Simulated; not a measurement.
**Elastic constants of ZrB at 25 GPa (stress–strain coefficients): input and output**

All numbers below come from DFT PBE, scalar-relativistic, plane waves, PAW.

Launched with:
```bash
dft run input.yaml --threads 1 --pin off --max-ram 3072MiB --backend cpu --events-out ev --progress --plain --runs-dir out
```

Input (bare energies are in eV):
```yaml
crystal:
  lattice:
    - [0.0, 2.3541476499, 2.3541476499]
    - [2.3541476499, 0.0, 2.3541476499]
    - [2.3541476499, 2.3541476499, 0.0]
  atoms:
    - { symbol: Zr, position: [0.0, 0.0, 0.0] }
    - { symbol: B, position: [0.5, 0.5, 0.5] }
basis:
  ecutwfc: 420
kpoints:
  mp_grid: { grid: [16, 16, 16] }
hamiltonian:
  xc: pbe
scf:
  occupations: { method: fermi_dirac, width: 0.15 }
output:
  forces: true
  stress: true
  eigenvalues: true
elastic:
  mode: relaxed_ion
  amplitude: 0.005
```

From the output:
```
--- Elastic constants: 2 strain directions × 4 members + reference (group order 48) ---
  dense FFT box of the reference and of every strained cell: 24×24×24
  strains applied: 11, 23; error gains: componentwise 1.00 (the most a stress slope's error grows in a printed constant), spectral 1.73 (1 for all six strains in a standard setting)
  C = ∂σ_k/∂η_j (tension-positive GPa; Voigt order 11 22 33 23 13 12):
       541.508    103.995    103.995     -0.000     -0.000     -0.000
       103.995    541.508    103.995     -0.000      0.000      0.000
       103.995    103.995    541.508     -0.000     -0.000      0.000
         0.000     -0.000     -0.000     58.542     -0.000     -0.000
         0.000     -0.000     -0.000      0.000     58.542      0.000
        -0.000      0.000     -0.000     -0.000     -0.000     58.542
  reference stress σ⁰ (GPa):    -25.000    -25.000    -25.000      0.000     -0.000     -0.000
  C* (energy form; C + prestress term) asymmetry max|C*_kj − C*_jk| = 1.421e-14 GPa — a small one proves nothing (zero by symmetry where the batch's group is 432, −43m or m−3m); a large one is finite-difference/SCF noise where every solve ...
  moduli (Voigt/Reuss/Hill, GPa): K = 249.83/249.83/249.83   G = 122.63/82.80/102.71   E = 271.00   ν = 0.319
  mechanically stable: yes (min eigenvalue of sym C = 58.54 GPa)
  strain η (Voigt 11):  stress-route row diagonal C_11 = 541.51 GPa, energy-path curvature d²(F+E_count+ΔE)/dδ²/Ω₀ = 541.53 GPa
    cells at ±δ against ±2δ: C21 104.02 and 104.11 GPa, apart by 0.02 % of the column's largest entry
         δ    σ_11 (GPa) F (eV) n_scf n_hpsi n_pw
    -1.000e-2     -30.6013       -4340.2919162       7   78208    531   relax 0 steps, max|allowed force component| 1.23e-31 eV/Å
    -5.000e-3     -27.7544       -4340.3156700       4   65121    531   relax 0 steps, max|allowed force component| 9.86e-32 eV/Å
     5.000e-3     -22.3396       -4340.3564115       4   63532    532   relax 0 steps, max|allowed force component| 7.89e-31 eV/Å
     1.000e-2     -19.7732       -4340.3735502       6   69132    532   relax 0 steps, max|allowed force component| 4.68e-31 eV/Å
  strain η (Voigt 23):  stress-route row diagonal C_44 = 58.54 GPa, energy-path curvature d²(F+E_count+ΔE)/dδ²/Ω₀ = 71.06 GPa
    cells at ±δ against ±2δ: C44 58.53 and 58.48 GPa, apart by 0.08 % of the column's largest entry
         δ    σ_23 (GPa) F (eV) n_scf n_hpsi n_pw
    -1.000e-2      -0.5848       -4340.3365653       7  134403    531   relax 0 steps, max|allowed force component| 7.69e-30 eV/Å
    -5.000e-3      -0.2926       -4340.3369964       3  109076    531   relax 0 steps, max|allowed force component| 1.04e-29 eV/Å
     5.000e-3       0.2926       -4340.3369964       3  106818    531   relax 0 steps, max|allowed force component| 4.34e-30 eV/Å
     1.000e-2       0.5848       -4340.3365653       5  113834    531   relax 0 steps, max|allowed force component| 5.67e-30 eV/Å
```

It took 50 s on 1 thread of Arm Neoverse V2 (shared host), peak memory 0.5 GiB.

In a metal, frequencies and elastic constants depend on the k mesh and the smearing, soft modes and shear constants most. Other phases may be more stable at this pressure.